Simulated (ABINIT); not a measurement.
Crystal: Li2Se.

```xyz
3
Lattice="0.0000 3.0025 3.0025 3.0025 0.0000 3.0025 3.0025 3.0025 0.0000" Properties=species:S:1:pos:R:3 pbc="T T T"
Se    0.0000    0.0000    0.0000
Li    4.5038    4.5038    4.5038
Li    1.5012    1.5012    1.5012
```

Base run:

```yaml
Program: ABINIT 10.8.3 (patched build)
Functional: TB-mBJ
Potentials_or_basis: JTH PAW LDA v2.0
Cutoff: 490 eV
k_mesh: 8 × 8 × 8
Occupations: fermi-dirac, width 0.05 eV
Spin: no spin polarisation
```

Its results: band gap on the k mesh 4.28 eV, indirect (least direct gap 4.80 eV).

Question: The run is repeated on the same cell with these changes: functional from TB-mBJ to r2SCAN; potentials or basis from JTH PAW LDA v2.0 to JTH PAW PBE v2.0. What comes out?

Answer: Band gap on the k mesh 3.46 eV, indirect (least direct gap 4.04 eV).

Caveats: the constant c of TB-mBJ comes from the pseudo density here, which moves gaps by up to 0.3 eV between sets of potentials (some runs).

Not every run made on this cell is shown here.

Wall times with 3 atoms in the input: r2SCAN band structure, 52 s; TB-mBJ band structure, 1.7 min. They ran on 4 MPI ranks of AMD EPYC 7R43 (Zen 3). Launch command: `mpirun --bind-to none -np 4 abinit run.abi > log 2>&1`. This isn't a like-for-like benchmark. The hosts were shared, so the times are rough.
